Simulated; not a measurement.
**La2MgTiO6 (R-3): the equilibrium volume**

At what volume is La2MgTiO6 (R-3) free of pressure?

Computed with an electronic-structure code (DFT PBEsol, scalar-relativistic, plane waves, PAW, unless a step's input says otherwise).

### 1 The system as given

The structure is trigonal, space group R-3 (No. 148). The conventional cell has a = 5.653 Å, b = 5.653 Å, c = 13.627 Å, α = 90.00°, β = 90.00°, γ = 120.00°. La (site symmetry 3) has 3 O at 2.41 Å as nearest neighbours. Mg (site symmetry -3) has 6 O at 2.08 Å as nearest neighbours. O (site symmetry 1) has 1 Ti at 1.98 Å and 1 Mg at 2.08 Å and 1 La at 2.41 Å as nearest neighbours. Ti (site symmetry -3) has 6 O at 1.98 Å as nearest neighbours.

Structure file:

```
CELL_PARAMETERS angstrom
2.82631 1.63177 4.54245
-2.82631 1.63177 4.54245
0.00000 -3.26354 4.54245
ATOMIC_POSITIONS crystal
La 0.75039 0.75039 0.75039
La 0.24961 0.24961 0.24961
Mg 0.50000 0.50000 0.50000
O 0.75930 0.31710 0.17007
O 0.17007 0.75930 0.31710
O 0.31710 0.17007 0.75930
O 0.24070 0.68290 0.82993
O 0.68290 0.82993 0.24070
O 0.82993 0.24070 0.68290
Ti 0.00000 0.00000 0.00000
```

### 2 The first run (PBEsol, 6×6×6 mesh)

Contents of input.yaml:

```yaml
crystal:
  lattice:
    - [2.82631047, 1.63177111, 4.54244946]
    - [-2.82631047, 1.63177111, 4.54244946]
    - [0.0, -3.26354222, 4.54244946]
  atoms:
    - { symbol: La, position: [0.750394, 0.750394, 0.750394] }
    - { symbol: La, position: [0.249606, 0.249606, 0.249606] }
    - { symbol: Mg, position: [0.5, 0.5, 0.5] }
    - { symbol: O, position: [0.759299, 0.317096, 0.170066] }
    - { symbol: O, position: [0.170066, 0.759299, 0.317096] }
    - { symbol: O, position: [0.317096, 0.170066, 0.759299] }
    - { symbol: O, position: [0.240701, 0.682904, 0.829934] }
    - { symbol: O, position: [0.682904, 0.829934, 0.240701] }
    - { symbol: O, position: [0.829934, 0.240701, 0.682904] }
    - { symbol: Ti, position: [0.0, 0.0, 0.0] }
basis:
  ecutwfc: 420
kpoints:
  mp_grid: { grid: [6, 6, 6] }
hamiltonian:
  xc: pbesol
scf:
  occupations: { method: gaussian, width: 0.1 }
output:
  forces: true
  stress: true
  eigenvalues: true
```

The run is started by

```sh
$ dft run input.yaml --threads 8 --pin off --max-ram 14336MiB --backend cpu --events-out ev --progress --plain --runs-dir out
```

Output, cut to the lines that bear on the results:

```text
Warning: RAYON_NUM_THREADS=8 ignored (pool sized by the plan → 8); use --threads N
[...]
Pseudopotentials: kind: paw
Pseudopotential: La, paw, valence charge 11, recommended cutoff 420 eV (normal), La.paw
Pseudopotential: Mg, paw, valence charge 10, recommended cutoff 420 eV (normal), Mg.paw
Pseudopotential: O, paw, valence charge 6, recommended cutoff 420 eV (normal), O.paw
Pseudopotential: Ti, paw, valence charge 12, recommended cutoff 420 eV (normal), Ti.paw
Functional definition: PBEsol
[...]
Crystal: 10 atoms, lattice volume = 125.696 Å³
Basis set: ecut = 420 eV, 2439 PW (Γ), exchange–correlation on 80×80×80 points (8 copies of the dense FFT grid, shifted against one another)
Bands: 50, of which v1, the nominal top of the filled ones, is band 40 counted from 1 (39 counted from 0)
Symmetry: 6 space group operations
Space group: R-3 (ITA 148), of the structure as read, at distance tolerance 5.0e-5 Å
k-points: 40 of 216
[...]
SCF iter   1: F=—  HF=-20091.499868 eV  |F-HF|=—  |Δ(HF+E_count)|=         —  Δρ=1.64e-2  dr2=2.90e-1  ethr=1.77e-3  ⟨swp⟩=4.0  Hψ=6743  notcnv=0
[...]
SCF iter   6: F=-20091.433932 eV  HF=-20091.433932 eV  |F-HF|=1.98e-8  |Δ(HF+E_count)|=   1.51e-6  Δρ=7.57e-6  dr2=6.69e-8  ethr=1.25e-10  ⟨swp⟩=10.9  Hψ=10849  notcnv=0
[...]
SCF converged after 6 iterations
Free energy (F): -20091.433932 eV
[...]
E sigma→0 (E₀):  -20091.433932 eV
Fermi energy:    11.616579 eV
[...]
--- Forces (eV/Å), atoms counted from 1 ---
  atom   1  La    -0.00000000    -0.00000000     0.00586454
  atom   2  La     0.00000000     0.00000000    -0.00586454
  atom   3  Mg     0.00000000     0.00000000    -0.00000000
  atom   4  O      0.16383752     0.18549884    -0.15559292
  atom   5  O     -0.24256547     0.04913804    -0.15559292
  atom   6  O      0.07872795    -0.23463688    -0.15559292
  atom   7  O     -0.16383752    -0.18549884     0.15559292
  atom   8  O     -0.07872795     0.23463688     0.15559292
[...]
--- Stress (GPa, compression-positive) ---
       -8.139034       0.000001      -0.000000
       -0.000001      -8.139034      -0.000000
       -0.000000      -0.000000      -7.784882
  P = ⅓ Tr σ = -8.0210 GPa (-80.210 kbar)
--- Band table (eV; the first three rows and the last of 40) ---
[...]
```

Wall time 2.5 s (8 threads of Arm Neoverse V1, shared host); peak memory 0.76 GiB.

Read off: volume 12.570 Å³/atom, pressure -8.02 GPa, mesh gap 3.14 eV.

### 3 Full relaxation (PBEsol, 6×6×6 mesh)

input.yaml: that of step 2 with these lines changed.

```diff
@@ -28 +28,6 @@
   eigenvalues: true
+relax:
+  adjacent_minimum: "off"
+  f_tol: 0.05
+  max_steps: 80
+  cell: { stress_tol: 0.5 }
```

The run is started by

```sh
$ dft run input.yaml --threads 8 --pin off --max-ram 14336MiB --backend cpu --events-out ev --progress --plain --runs-dir out
```

Output:

```text
Warning: RAYON_NUM_THREADS=8 ignored (pool sized by the plan → 8); use --threads N
Engine: dft, aarch64-unknown-linux-gnu
[... 6 set-up lines as earlier in the session ...]
  exchange = pbesol_x
  correlation = pbesol_c
Crystal: 10 atoms, lattice volume = 125.696 Å³
Basis set: ecut = 420 eV, 2439 PW (Γ), exchange–correlation on 80×80×80 points (8 copies of the dense FFT grid, shifted against one another)
Bands: 50, of which v1, the nominal top of the filled ones, is band 40 counted from 1 (39 counted from 0)
[... 2 set-up lines as earlier in the session ...]
k-points: 40 of 216
Non-local potential: La, projectors of the file, l = 0: 3, l = 1: 2, l = 2: 2, l = 3: 3
Non-local potential: Mg, projectors of the file, l = 0: 3, l = 1: 2, l = 2: 1
Non-local potential: O, projectors of the file, l = 0: 2, l = 1: 2, l = 2: 1
Non-local potential: Ti, projectors of the file, l = 0: 3, l = 1: 2, l = 2: 3, l = 3: 1
PAW form: soft (Blöchl's): semilocal exchange-correlation on the pseudo side does not see the compensation charge
PAW frozen core: La, regenerated for the run's functional, and the local potential with it (the file was generated under x = pbe(κ = 0.804, μ = 0.2195149727645171), c = pbe(β = 0.06672455060314922))
PAW frozen core: Mg, regenerated for the run's functional, and the local potential with it (the file was generated under x = pbe(κ = 0.804, μ = 0.2195149727645171), c = pbe(β = 0.06672455060314922))
PAW frozen core: O, regenerated for the run's functional, and the local potential with it (the file was generated under x = pbe(κ = 0.804, μ = 0.2195149727645171), c = pbe(β = 0.06672455060314922))
PAW frozen core: Ti, regenerated for the run's functional, and the local potential with it (the file was generated under x = pbe(κ = 0.804, μ = 0.2195149727645171), c = pbe(β = 0.06672455060314922))
PAW one-centre angular grid: La, 590 points (default); XC on 64 Gauss nodes
PAW one-centre angular grid: Mg, 110 points (default); XC on 64 Gauss nodes
PAW one-centre angular grid: O, 110 points (default); XC on 64 Gauss nodes
PAW one-centre angular grid: Ti, 590 points (default); XC on 64 Gauss nodes
Initial density: superposition of atomic densities (neutral atoms: chi_scale 0, normalization atom), corrected by the library's trained network
Initial wavefunctions: pseudopotential atomic-orbital guess
Functional: x = pbesol(κ = 0.804, μ = 0.12345679012345678), c = pbesol(β = 0.046)
SCF iter   1: F=—  HF=-20091.499868 eV  |F-HF|=—  |Δ(HF+E_count)|=         —  Δρ=1.64e-2  dr2=2.90e-1  ethr=1.77e-3  ⟨swp⟩=4.0  Hψ=6743  notcnv=0
preconditioner: auto → Resta (q_TF=auto, 2.530 Å⁻¹)  ε∞=6.2  [insulator: Δε(μ)=2.972 eV  Ē_g=11.244 eV  σ=0.100 eV  W_gap=1.00  n_scr=26 (ndim 8)  ℏωp=25.7 eV  f_vac=0.000  D(μ)=0.00/eV (n_scr^D=0)  ε∞_Penn≈6.2]
SCF iter   2: F=—  HF=-20091.433721 eV  |F-HF|=—  |Δ(HF+E_count)|=   6.61e-2  Δρ=2.37e-3  dr2=4.40e-3  ethr=3.62e-4  ⟨swp⟩=2.4  Hψ=3469  notcnv=0  defer=18
SCF iter   3: F=—  HF=-20091.433624 eV  |F-HF|=—  |Δ(HF+E_count)|=   9.68e-5  Δρ=1.31e-3  dr2=1.36e-3  ethr=5.50e-6  ⟨swp⟩=2.0  Hψ=2471  notcnv=0  defer=18
SCF iter   4: F=—  HF=-20091.433921 eV  |F-HF|=—  |Δ(HF+E_count)|=   2.97e-4  Δρ=1.73e-4  dr2=2.78e-5  ethr=1.70e-6  ⟨swp⟩=2.3  Hψ=3166  notcnv=0  defer=18
SCF iter   5: F=—  HF=-20091.433930 eV  |F-HF|=—  |Δ(HF+E_count)|=   9.51e-6  Δρ=4.46e-5  dr2=2.10e-6  ethr=3.47e-8  ⟨swp⟩=3.0  Hψ=3859  notcnv=0  defer=11
SCF iter   6: F=-20091.433932 eV  HF=-20091.433932 eV  |F-HF|=2.08e-8  |Δ(HF+E_count)|=   1.47e-6  Δρ=7.45e-6  dr2=6.37e-8  ethr=1.25e-10  ⟨swp⟩=10.8  Hψ=11335  notcnv=0
SCF 1 converged in 6 iterations: F = -20091.433932 eV  dr2 = 6.37e-8
relax step   1: F+E_penalty+E_count = -20091.43393181 eV  Δ(F+E_penalty+E_count) = +0.000e0 eV  max|allowed force component| = 2.426e-1 eV/Å  Δτ_max = 0.0000 Å  P = -8.021 GPa  Ω = 125.696 Å³  (6 SCF iters, dr2 threshold 1.00e-7 eV, accepted)
[... from here on, the SCF cycles and remarks between the steps are left out ...]
relax step   2: F+E_penalty+E_count = -20091.57910386 eV  Δ(F+E_penalty+E_count) = -1.452e-1 eV  max|allowed force component| = 2.096e-1 eV/Å  Δτ_max = 0.0337 Å  P = +2.009 GPa  Ω = 118.891 Å³  energy of the carried Pulay correction = +2.620e-2 eV  (6 SCF iters, dr2 threshold 1.00e-6 eV, accepted)
relax step   3: F+E_penalty+E_count = -20091.60125718 eV  Δ(F+E_penalty+E_count) = -2.215e-2 eV  max|allowed force component| = 7.866e-2 eV/Å  Δτ_max = 0.0207 Å  P = -0.418 GPa  Ω = 120.384 Å³  energy of the carried Pulay correction = +2.033e-2 eV  (6 SCF iters, dr2 threshold 1.00e-6 eV, accepted)
relax step   4: F+E_penalty+E_count = -20091.60459886 eV  Δ(F+E_penalty+E_count) = -3.342e-3 eV  max|allowed force component| = 3.908e-2 eV/Å  Δτ_max = 0.0065 Å  P = -0.457 GPa  Ω = 120.291 Å³  energy of the carried Pulay correction = +2.069e-2 eV  (6 SCF iters, dr2 threshold 1.00e-6 eV, accepted)
relax step   5: F+E_penalty+E_count = -20091.58825005 eV  Δ(F+E_penalty+E_count) = +1.635e-2 eV  max|allowed force component| = 3.911e-2 eV/Å  Δτ_max = 0.0000 Å  P = -0.709 GPa  Ω = 120.291 Å³  stress off target by 7.42e-1 GPa  SCF on the basis re-selected at this cell (its energy is not comparable with the rows above)  (6 SCF iters)
relax step   6: F+E_penalty+E_count = -20091.59280016 eV  Δ(F+E_penalty+E_count) = -4.550e-3 eV  max|allowed force component| = 2.183e-2 eV/Å  Δτ_max = 0.0077 Å  P = -0.148 GPa  Ω = 119.784 Å³  energy of the carried Pulay correction = +1.973e-3 eV  (6 SCF iters, dr2 threshold 1.00e-6 eV, accepted)
relax step   7: F+E_penalty+E_count = -20091.59082033 eV  Δ(F+E_penalty+E_count) = +1.980e-3 eV  max|allowed force component| = 2.185e-2 eV/Å  Δτ_max = 0.0000 Å  P = -0.165 GPa  Ω = 119.784 Å³  stress off target by 2.27e-1 GPa  SCF on the basis re-selected at this cell (its energy is not comparable with the rows above)  (7 SCF iters)
basis re-selected at this cell: Δ(F+E_penalty+E_count) = +1.980e-3 eV, ΔP = -0.017 GPa vs the last step (what re-selecting the basis moved, of the pressure what is left beyond the Pulay correction that the steps carried, after the strain that the cell walked since its last selection, with what the two solves' SCF thresholds leave and, on support functions, any second-order correction that the steps lacked; it is no measure of the basis error at this ecutwfc). This SCF's stress stands 2.27e-1 GPa from its target on what of the cell is left free (relax.cell.stress_tol is 5.00e-1 GPa) and its largest allowed force component is 2.18e-2 eV/Å (relax.f_tol is 5.00e-2 eV/Å): within both
SCF converged after 7 iterations
Free energy (F): -20091.590820 eV
Harris-Foulkes:  -20091.590820 eV  (|F-HF|=1.09e-11)
Internal energy: -20091.590820 eV  (E = F + TS)
E sigma→0 (E₀):  -20091.590820 eV
Fermi energy:    12.405983 eV
--- Per-component energies (eV) ---
  E_band       = -370.987361
  E_kinetic    = 1791.278487
  E_local      = -4612.872584  (includes V_loc(G=0)·N_el)
  E_nonlocal   = 584.098587
  E_hartree    = 1714.378569
  E_xc         = -847.356737
  E_vxc        = -1025.054510  (∫ρ·V_xc dr)
  E_paw        = -12872.944430  (= ΣΔE_a)
  E_vpaw       = -537.209295  (= ΣTr[D̂ρ^β])
  E_aug_tail   = 0.014819  (compensation charges beyond the density's cutoff)
  E_ewald      = -5848.936523
  E_core_change = 0.748993  (= ΣΔE_core)
  E_smearing   = -0.000000  (= −TS)
  E_closure    = -0.000000  (closes the sum)
  Σ components = -20091.590820   (vs F -20091.590820, Δ=0.00e0)
--- Forces (eV/Å), atoms counted from 1 ---
  atom   1  La    -0.00000000    -0.00000000    -0.00624643
  atom   2  La     0.00000000     0.00000000     0.00624643
  atom   3  Mg     0.00000000     0.00000000    -0.00000000
  atom   4  O     -0.01681789    -0.01456068     0.01478557
  atom   5  O      0.02101886    -0.00728438     0.01478557
  atom   6  O     -0.00420097     0.02184506     0.01478557
  atom   7  O      0.01681789     0.01456068    -0.01478557
  atom   8  O      0.00420097    -0.02184506    -0.01478557
  atom   9  O     -0.02101886     0.00728438    -0.01478557
  atom  10  Ti     0.00000000    -0.00000000     0.00000000
  max |Σ_I F_I| component: 6.94e-18 eV/Å
--- Stress (GPa, compression-positive) ---
       -0.227328       0.000000      -0.000000
       -0.000000      -0.227328       0.000000
       -0.000000       0.000000      -0.039557
  P = ⅓ Tr σ = -0.1647 GPa (-1.647 kbar)
--- Band table (eV; the first three rows and the last of 40) ---
  k-point 0: bands = ["-60.9423", "-44.9350", "-27.9204", "-27.8959", "-27.8959", "-21.3843", "-21.3641", "-21.3641", "-19.3212", "-19.1412", "-6.1458", "-5.8501", "-5.8501", "-5.5525", "-5.5525", "-5.0785", "-3.4148", "-2.8853", "-2.6991", "-2.6991", "-2.5422", "-2.5422", "6.2586", "7.9840", "7.9840", "8.1162", "8.1162", "8.1704", "8.2615", "8.2615", "8.2860", "9.2057", "9.5677", "9.5677", "9.8415", "9.8896", "9.8896", "10.4865", "10.4865", "10.7730", "14.1157", "14.2598", "14.2598", "15.2258", "15.2258", "15.4986", "15.4986", "15.5238", "15.6038", "15.6221"]
[... 3 lines left out ...]
--- Relaxed structure (5 steps of the walk, 5 accepted, 2 SCFs on fresh bases) ---
  F+E_penalty+E_count = -20091.59082033 eV   max|allowed force component| = 2.185e-2 eV/Å   (the final SCF, on the basis selected at the relaxed cell)
  cell:  # Å, volume = 119.7840 Å³
    - [2.786855239071369, 1.6089916224703738, 4.452246356141589]
    - [-2.786855239071369, 1.6089916224703738, 4.452246356141589]
    - [-9.38565431149284e-19, -3.217983244940748, 4.452246356141589]
  atoms:
    - { symbol: La, position: [0.750127814496375, 0.750127814496375, 0.750127814496375] }
    - { symbol: La, position: [0.24987218550362503, 0.24987218550362503, 0.249872185503625] }
    - { symbol: Mg, position: [0.5, 0.5, 0.49999999999999994] }
    - { symbol: O, position: [0.7596624185578011, 0.31680162122625505, 0.1701408393041905] }
    - { symbol: O, position: [0.1701408393041905, 0.7596624185578011, 0.31680162122625505] }
    - { symbol: O, position: [0.316801621226255, 0.1701408393041904, 0.7596624185578013] }
    - { symbol: O, position: [0.24033758144219886, 0.6831983787737449, 0.8298591606958095] }
    - { symbol: O, position: [0.6831983787737449, 0.8298591606958095, 0.2403375814421988] }
    - { symbol: O, position: [0.8298591606958095, 0.24033758144219886, 0.6831983787737449] }
    - { symbol: Ti, position: [6.290371807873789e-20, 9.359255242204799e-20, -1.8752496628799572e-19] }
```

Run time: 19 s. Hardware: 8 threads of Arm Neoverse V1, shared host; peak memory 0.81 GiB.

Step by step:

| step | energy from step 1 (meV/atom) | largest force component (eV/Å) | pressure (GPa) | volume (Å³/atom) |
| --- | --- | --- | --- | --- |
| 1 | 0.0 | 0.243 | -8.02 | 12.570 |
| 2 | -14.5 | 0.210 | 2.01 | 11.889 |
| 3 | -16.7 | 0.079 | -0.42 | 12.038 |
| 4 | -17.1 | 0.039 | -0.46 | 12.029 |
| 5 | -15.4 | 0.039 | -0.71 | 12.029 |
| 6 | -15.9 | 0.022 | -0.15 | 11.978 |
| 7 | -15.7 | 0.022 | -0.16 | 11.978 |

Step 1 is the start. Step 5 repeats a cell on a basis chosen anew, so the energy can jump there without a move. Step 7 repeats the geometry before it on a plane-wave basis chosen anew for the final cell, which shifts the energy by +0.2 meV/atom.

In short: volume 11.978 Å³/atom, pressure -0.16 GPa, mesh gap 3.27 eV.

[end of part 1 of 2]
